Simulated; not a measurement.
# AlRh: the effect of functional

The system is AlRh.

```
CELL_PARAMETERS angstrom
3.01650 0.00000 0.00000
0.00000 3.01650 0.00000
0.00000 0.00000 3.01650
ATOMIC_POSITIONS crystal
Rh 0.50000 0.50000 0.50000
Al 0.00000 0.00000 0.00000
```

The cell comes from a database or a generator and needn't be the stable form of this composition.

The cell isn't the ideal one: volume scaled by 1.04.

Alike in all runs:

```yaml
Program: an electronic-structure code
Task: single point
Potentials_or_basis: built-in PAW
k_mesh: 9 × 9 × 9
Occupations: fermi-dirac, width 0.05 eV
Spin: no spin polarisation
```

| functional | cutoff | pressure (GPa) |
| --- | --- | --- |
| LDA | 420 eV (not typed: the program's choice for these potentials) | -13.3 |
| PBEsol | 420 eV (not typed: the program's choice for these potentials) | ? |
| r2SCAN | 500 eV (not typed: the program's choice for these potentials) | -7.7 |

Question: What does the run with functional PBEsol give?

Answer: Pressure -8.7 GPa.

Caveats: the PAW data sets come from PBE, with cores solved anew for the run's functional, which leaves a small shift of forces and pressure.

Wall time of the runs with 2 atoms in the input: LDA single point, 1.2 s; PBEsol single point, 1.5 s; r2SCAN single point, 2.9 s. They ran on one thread of Intel Xeon at 2.3 GHz. This isn't a like-for-like benchmark. The hosts were shared, so the times are rough. The program was a development build.
